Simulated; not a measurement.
The system is AgPt.

```
Pt Ag
1.0
     2.78305    0.00000    0.00000
    -1.39152    2.41019    0.00000
     0.00000    0.00000    4.79511
Pt Ag
1 1
Direct
  0.66667 0.33333 0.00000
  0.00000 0.00000 0.50000
```

The cell comes from a database or a generator and needn't be the stable form of this composition.

Base run:

| Property | Result |
| --- | --- |
| Program | unnamed code |
| Functional | PBEsol |
| Potentials or basis | all-electron LAPW, scalar-relativistic |
| Cutoff | 268 eV (chosen from the basis error) |
| Basis error allowed | 0.001 eV/atom |
| k mesh | 11 × 11 × 6 |
| Occupations | fermi-dirac, width 0.05 eV |
| Spin | no spin polarisation |

Its results: pressure -4.5 GPa.

**Question.** The run is repeated on the same cell with these changes: functional from PBEsol to LDA. What comes out?

**Answer.** Pressure -9.6 GPa.

LDA binds more tightly than PBEsol, so the same cell stands under less pressure.

Wall time of the runs with 2 atoms in the input: PBEsol band structure, 72 s; LDA band structure, 80 s. They ran on one thread of Intel Xeon at 2.7 GHz. Each time covers all that its run computed. The hosts were shared, so the times are rough. The program was a development build.
